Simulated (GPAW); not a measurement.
Wanted: an ASE script for a GPAW 26.7.0 run.

```yaml
Task: band structure
Functional: PBEsol
Potentials_or_basis: PAW data sets generated in the run's folder for this functional
Cutoff: 800 eV
Basis: pw
k_mesh: 7 × 7 × 4
Occupations: fermi-dirac, width 0.05 eV
Spin: no spin polarisation
Maxiter: 150
Band_path: GMKGALHA,LM,KH
Band_points: 60
```

Mo2C:

```
Mo C
1.0
     3.05605    0.00000    0.00000
    -1.52802    2.64662    0.00000
     0.00000    0.00000    4.63896
Mo C
2 1
Direct
  0.66667 0.33333 0.75023
  0.33333 0.66667 0.24977
  0.00000 0.00000 0.50000
```

The cell comes from a database or a generator and needn't be the stable form of this composition.

One way to write it, as run:

run.py

```python
from ase import Atoms
from ase.dft.bandgap import bandgap
from ase.io import write
from ase.units import GPa
from gpaw import GPAW, PW, setup_paths

setup_paths.insert(0, '.')

atoms = Atoms(['Mo', 'Mo', 'C'],
              cell=[[3.0560497016, 0.0, 0.0],
                    [-1.5280248508, 2.6466166768, 0.0],
                    [0.0, 0.0, 4.63895685]],
              scaled_positions=[[0.6666666667, 0.3333333333, 0.75023157],
                                [0.3333333333, 0.6666666667, 0.24976843],
                                [0.0, 0.0, 0.5]],
              pbc=True)

calc = GPAW(mode=PW(800),
            xc='PBEsol',
            kpts={'size': (7, 7, 4), 'gamma': True},
            occupations={'name': 'fermi-dirac', 'width': 0.05},
            nbands=30,
            convergence={'density': 1e-05, 'energy': 1e-05},
            maxiter=150,
            txt='gpaw.txt')
atoms.calc = calc
energy = atoms.get_potential_energy()
forces = atoms.get_forces()
stress = atoms.get_stress()
calc.write('gs.gpw')
write('result.traj', atoms)
print(f'Energy: {energy:.6f} eV')
print('Forces (eV/A):')
print(forces.round(4))
print('Stress (GPa):', (stress / GPa).round(3))
print('Fermi level:', round(calc.get_fermi_level(), 4), 'eV')
print(f'Gap: {bandgap(calc)[0]:.4f} eV, direct: {bandgap(calc, direct=True)[0]:.4f} eV')

path = atoms.cell.bandpath('GMKGALHA,LM,KH', npoints=60, eps=1e-4)
bs_calc = calc.fixed_density(kpts=path, symmetry='off', nbands=43,
                             convergence={'bands': 'CBM+6.0', 'eigenstates': 1e-6}, txt='bands.txt')
bs = bs_calc.band_structure()
bs.write('bs.json')
print(f'Gap on the path: {bandgap(bs_calc)[0]:.4f} eV')
```

Potentials or basis: PAW data sets generated in the run's folder for this functional, pw.

The run is started by

```sh
$ gpaw-setup -f PBEsol C Mo
$ OMP_NUM_THREADS=1 python run.py
```

Results of the run:

```yaml
Pressure: -6.1 GPa
Largest_force: 0.087 eV/Å
Band_gap_along_the_path: none (metal or under the smearing width)
```

Wall time 64 s on 1 thread of Arm Neoverse V1, on a shared host, peak memory 0.32 GiB.
